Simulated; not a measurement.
## SrPd2 (Fd-3m) under several functionals

Plane-wave DFT with scalar-relativistic PAW potentials. The same structure was relaxed (cell and atoms, symmetry kept) in separate runs at each level. No spin polarisation.

Problem. How do the levels PBE, PBE+D3(BJ), PBEsol compare?

Solution.
```csv
level,cutoff (eV),k mesh,V (Å³/atom),a (Å),B0 (GPa)
PBEsol,420,8×8×8,19.592,7.776,–
PBE+D3(BJ),420,8×8×8,19.819,7.806,–
PBE,420,8×8×8,20.786,7.931,81
```

The usual order of volumes, PBEsol < PBE, holds here (19.592, 20.786 Å³/atom). As a rule PBEsol, built on the gradient expansion of slowly varying densities, lies between LDA and PBE; PBE's stronger gradient term for exchange weakens bonds. Adding D3 to PBE changes the volume by -4.7 %; the term is attractive, so it pulls cells in. In metals the pairwise form ignores screening by the conduction electrons and often pulls in too far.

Timing: 10 of the runs behind this (inputs of 6 atoms) needed 9.7 to 66 s of wall time each (median 15 s), on one thread of Arm Neoverse V1. The hosts were shared, and the program was a development build.
